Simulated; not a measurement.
**AlAs: elastic constants with PBEsol**

Crystal: AlAs.

```
CELL_PARAMETERS angstrom
0.00000 2.83040 2.83040
2.83040 0.00000 2.83040
2.83040 2.83040 0.00000
ATOMIC_POSITIONS crystal
As 0.75000 0.75000 0.75000
Al 0.00000 0.00000 0.00000
```

```json
{
  "Program": "unnamed code",
  "Task": "elastic constants",
  "Functional": "PBEsol",
  "Potentials or basis": "built-in PAW",
  "Cutoff": "420 eV (not typed: the program's choice for these potentials)",
  "k mesh": "7 × 7 × 7",
  "Occupations": "fixed",
  "Spin": "no spin polarisation",
  "Atoms under strain": "relaxed"
}
```

```
Pressure                        : 0.5 GPa
Band gap on the k mesh          : 1.44 eV, indirect (least direct gap 1.96 eV)
Elastic constants C11, C12, C44 : 110, 57, 52 GPa
Voigt bulk modulus              : 75 GPa
```

Levels at points of the mesh, in eV from the valence-band top:
| k point | band 5 | band 6 | band 7 | band 8 | band 9 | band 10 | band 11 | band 12 | band 13 |
| --- | --- | --- | --- | --- | --- | --- | --- | --- | --- |
| (0.00, 0.00, 0.00) | -34.39 | -11.89 | 0.00 | 0.00 | 0.00 | 1.96 | 4.27 | 4.27 | 4.27 |

Elastic tensor in Voigt notation (GPa, in the Cartesian axes of the cell as first typed):
```
110  57  57   0   0   0
 57 110  57   0   0   0
 57  57 110   0   0   0
  0   0   0  52   0   0
  0   0   0   0  52   0
  0   0   0   0   0  52
```

Wall time 13 s on 2 threads of Arm Neoverse V2, with other jobs on the host, peak memory 0.36 GiB.

Caveat: odd divisions of the mesh miss points on the zone boundary, where band edges often lie, so the gap on the mesh can be too wide; the PAW data sets come from PBE, with cores solved anew for the run's functional, which leaves a small shift of forces and pressure. PBEsol gaps usually lie below the measured ones, often by a third to a half.
